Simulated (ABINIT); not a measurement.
ZrO2:

```
CELL_PARAMETERS angstrom
0.00000 2.54507 2.54507
2.54507 0.00000 2.54507
2.54507 2.54507 0.00000
ATOMIC_POSITIONS crystal
Zr 0.00000 0.00000 0.00000
O 0.75000 0.75000 0.75000
O 0.25000 0.25000 0.25000
```

Measurements of this composition are mostly on another form, of space group No. 14.

Base run:

```yaml
Program: ABINIT 10.8.3 (patched build)
Functional: WC
Potentials_or_basis: JTH PAW PBE v2.0
Cutoff: 626 eV
k_mesh: 9 × 9 × 9
Occupations: fermi-dirac, width 0.05 eV
Spin: no spin polarisation
```

Its results: band gap on the k mesh 3.35 eV, indirect (least direct gap 3.84 eV); pressure -3.9 GPa.

**Question.** The run is repeated on the same cell with these changes: functional from WC to LDA; potentials or basis from JTH PAW PBE v2.0 to JTH PAW LDA v2.0. What comes out?

**Answer.** Band gap on the k mesh 3.29 eV, indirect (least direct gap 3.78 eV); pressure -10.1 GPa.

Caveats: the PAW data sets were made with another functional, which shifts forces and pressure a little (some runs).

A k mesh can miss the band edges.

Wall time of the runs with 3 atoms in the input: LDA band structure, 47 s; WC band structure, 50 s. They ran on one thread of Arm Neoverse V2. Launch command: `abinit run.abi > log 2>&1`. This isn't a like-for-like benchmark. The hosts were shared, so the times are rough.
